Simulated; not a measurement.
Runs of the program on PbO2. It takes space group Fm-3m (No. 225, cubic). Conventional cell: a = 5.404 Å, b = 5.404 Å, c = 5.404 Å, α = 90.00°, β = 90.00°, γ = 90.00°. Pb (site symmetry m-3m) has 8 O at 2.34 Å as nearest neighbours. O (site symmetry -43m) is surrounded by 4 Pb at 2.34 Å. The cell comes from a database or a generator and needn't be the stable form of this composition.

```csv
task,level,potentials or basis,k mesh,cutoff (eV),smearing,empty bands summed for spectra up to,optics k mesh,broadening,basis error allowed,mesh quality,gap on the mesh (eV),pressure (GPa),V0 of scaled cells (Å³/atom),B0 (GPa)
density of states,PBE,all-electron PAW datasets made for the crystal,9 × 9 × 9,340,fermi-dirac 0.05 eV,-,-,-,-,not flagged,none,0.4,-,-
equation of state,r2SCAN,"all-electron LAPW, scalar-relativistic",9 × 9 × 9,-,fermi-dirac 0.05 eV,-,-,-,0.002 eV/atom,not flagged,-,-,(b),157
electric field gradients,PBE,all-electron PAW datasets made for the crystal,9 × 9 × 9,340,fermi-dirac 0.05 eV,-,-,-,-,not flagged,none,0.4,-,-
equation of state,PBEsol,"all-electron LAPW, scalar-relativistic",9 × 9 × 9,-,fermi-dirac 0.05 eV,-,-,-,0.002 eV/atom,not flagged,-,-,(a),155
optical spectrum,PBE,"all-electron LAPW, scalar-relativistic",9 × 9 × 9,291,fermi-dirac 0.05 eV,14 eV,9 × 9 × 9,0.15 eV,0.002 eV/atom,not flagged,none,-,-,-
single point,PBE,"all-electron LAPW, scalar-relativistic",5 × 5 × 5,291,fermi-dirac 0.03 eV,-,-,-,0.002 eV/atom,coarse,none,0.1,-,-
```

Alike in all rows: no spin polarisation; cell as given.

Problem. Fill in the values left out.

Solution. (a) 12.63; (b) 12.54.

Caveats: some runs use coarse meshes; the program warned that the printed levels may be off, so bands, gaps and densities of states are rough (some runs); local fields and the highest empty bands are left out, which lowers the real part by some percent in wide-gap crystals (some runs); spectra need much finer meshes, so this one isn't converged (some runs); independent-particle spectra lack excitons (some runs); the intraband (Drude) part of a metal's response may be missing (some runs); the k mesh is thin for a metal, which can move the energy by tens of meV per atom (some runs).

A k mesh can miss the band edges, and the runs leave out spin-orbit coupling on Pb.

A gap of «none» marks a metal or a gap under the smearing width.

The runs don't all hold the same shells in valence.

Time and hardware: 6 timed runs behind this (inputs of 3 atoms) took 2.9 to 61 s of wall time each (median 13 s), on 2 threads of Arm Neoverse V1 or Intel Xeon Platinum 8259CL (Skylake/Cascade Lake). Among them: PBE single point, 2.9 s; PBEsol equation of state, 50 s; r2SCAN equation of state, 61 s. This isn't a like-for-like benchmark. The hosts were shared, and the program was a development build.
